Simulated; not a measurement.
## MnS: the effect of functional

The system is MnS.

```
Mn S
1.0
     0.00000    2.52198    2.52198
     2.52198    0.00000    2.52198
     2.52198    2.52198    0.00000
Mn S
1 1
Cartesian
  0.0000 0.0000 0.0000
  3.7830 3.7830 3.7830
```

The cell is a database's computed one.

The cell isn't the ideal one: volume scaled by 1.06.

Alike in all runs:

| Item | Value |
| --- | --- |
| Program | unnamed code |
| Task | single point |
| Potentials or basis | all-electron LAPW, scalar-relativistic |
| Basis error allowed | 0.001 eV/atom |
| k mesh | 9 × 9 × 9 |
| Occupations | fermi-dirac, width 0.05 eV |
| Spin | collinear spin, ferromagnetic start |
| Starting moments | [4.0, 0.0] μB |

```csv
functional,cutoff,pressure (GPa),moment (μB)
LDA,328 eV (chosen from the basis error),-13.5,0.25
PBEsol,327 eV (chosen from the basis error),-10.0,0.30
r2SCAN,327 eV (chosen from the basis error),?,?
```

**Question.** What does the run with functional r2SCAN give?

**Answer.** Pressure 28.6 GPa; moment 4.14 μB.

Caveats: the moment fell far below its start of 4 μB, so a state of higher moment may lie lower in energy (some runs); the starting moments weren't kept (some runs); a cell with one magnetic atom can't hold antiferromagnetic order, which such compounds often take (some runs).

Runs at the PBE level aren't shown here.

Wall times with 2 atoms in the input: PBEsol single point, 17 s; LDA single point, 19 s; r2SCAN single point, 26 s. They ran on 2 threads of AMD EPYC 7R43 (Zen 3). Launch command: `dft run input.yaml --threads 2 --pin off --max-ram 6144MiB --backend cpu --events-out ev --progress --plain --runs-dir out`. Each time covers all that its run computed. The hosts were shared, and the program was a development build.
